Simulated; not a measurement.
All cells below were computed with r2SCAN (plane-wave PAW, no spin polarisation, atoms fixed as given).

Task: Which of them gave these results: gap on the mesh 0.69 eV, pressure 7.7 GPa, largest force 0.00 eV/Å, largest positive Bader charge +0.00 e?
A.
HfAl3 (500 eV, 9×9×9 mesh on the cell that ran, as a rule the primitive one, fermi-dirac 0.1 eV)
```cif
data_structure
_symmetry_space_group_name_H-M 'I4/mmm'
_symmetry_Int_Tables_number 139
_cell_length_a 4.0788
_cell_length_b 4.0788
_cell_length_c 17.5960
_cell_angle_alpha 90.000
_cell_angle_beta 90.000
_cell_angle_gamma 90.000
_cell_volume 292.74
loop_
_atom_site_label
_atom_site_type_symbol
_atom_site_symmetry_multiplicity
_atom_site_Wyckoff_symbol
_atom_site_fract_x
_atom_site_fract_y
_atom_site_fract_z
_atom_site_occupancy
Al1 Al 4 c 0.00000 0.50000 0.00000 1
Al2 Al 4 d 0.50000 0.00000 0.75000 1
Al3 Al 4 e 0.50000 0.50000 0.87510 1
Hf1 Hf 4 e 0.50000 0.50000 0.61910 1
```
B.
CaSn3 (500 eV, 7×7×7 mesh on the cell that ran, as a rule the primitive one, fermi-dirac 0.1 eV)
Space group Pm-3m (No. 221). a = 4.805 Å, b = 4.805 Å, c = 4.805 Å, α = 90.00°, β = 90.00°, γ = 90.00°
| atom | site | symmetry | x | y | z |
| --- | --- | --- | --- | --- | --- |
| Ca | 1a | m-3m | 0.0000 | 0.0000 | 0.0000 |
| Sn | 3c | 4/mm.m | 0.0000 | 0.5000 | 0.5000 |
C.
Si (500 eV, 8×8×8 mesh on the cell that ran, as a rule the primitive one, gaussian 0.0356 eV)
```cif
data_structure
_symmetry_space_group_name_H-M 'Fd-3m:1'
_symmetry_Int_Tables_number 227
_cell_length_a 5.3203
_cell_length_b 5.3203
_cell_length_c 5.3203
_cell_angle_alpha 90.000
_cell_angle_beta 90.000
_cell_angle_gamma 90.000
_cell_volume 150.59
loop_
_atom_site_label
_atom_site_type_symbol
_atom_site_symmetry_multiplicity
_atom_site_Wyckoff_symbol
_atom_site_fract_x
_atom_site_fract_y
_atom_site_fract_z
_atom_site_occupancy
Si1 Si 8 b 0.00000 0.00000 0.50000 1
```

Result: C. The others gave CaSn3: no gap, -1.8 GPa; HfAl3: no gap, -7.9 GPa.

Origins: Si, a known structure type with other elements, at an estimated volume; CaSn3, a database entry at a rescaled volume; HfAl3, a known structure type with other elements, at an estimated volume.

Cost: 3 timed runs behind this (inputs of 2 to 8 atoms) needed 21 s to 2.4 min of wall time each, on one thread (processor not recorded). The program was a development build.
